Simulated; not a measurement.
Sn2Ir:

```xyz
3
Lattice="0.0000 3.1690 3.1690 3.1690 0.0000 3.1690 3.1690 3.1690 0.0000" Properties=species:S:1:pos:R:3 pbc="T T T"
Ir    0.0000    0.0000    0.0000
Sn    4.7535    4.7535    4.7535
Sn    1.5845    1.5845    1.5845
```

- Program: an electronic-structure code
- Task: relaxation of cell and atoms
- Functional: PBE
- Potentials or basis: built-in PAW
- Cutoff: 420 eV (not typed: the program's choice for these potentials)
- k mesh: 7 × 7 × 7
- Occupations: fermi-dirac, width 0.05 eV
- Spin: no spin polarisation

At the start: volume 21.22 Å³/atom.

**Question.** How do energy, volume and symmetry change on relaxing?

**Answer.** It ends after 4 steps and the volume is 22.17 Å³/atom (+4.5 %); space group Fm-3m (No. 225, to 0.05 Å).

The path:
```tsv
step	energy change (eV)	largest force (eV/Å)	volume (Å³)
1	0.0000	0.0000	63.65
2	-0.0417	0.0000	66.96
3	-0.0430	0.0000	66.52
4	-0.0444	0.0000	66.52
```

Final structure:
```
Ir Sn
1.0
     0.00000    3.21590    3.21590
     3.21590    0.00000    3.21590
     3.21590    3.21590    0.00000
Ir Sn
1 2
Direct
  0.00000 0.00000 0.00000
  0.75000 0.75000 0.75000
  0.25000 0.25000 0.25000
```

Caveat: the plane-wave basis is chosen anew once the cell has moved, so the energies of steps on either side of that aren't comparable.

Timing: a run of the PBE cell relaxation behind this (3 atoms in its input) took 7.5 s of wall time on one thread of Intel Xeon at 2.3 GHz, with a peak memory of 0.4 GiB. The command was `dft run input.yaml --threads 1 --pin off --max-ram 3584MiB --backend cpu --events-out ev --progress --plain --runs-dir out`. The host was shared, and the program was a development build.
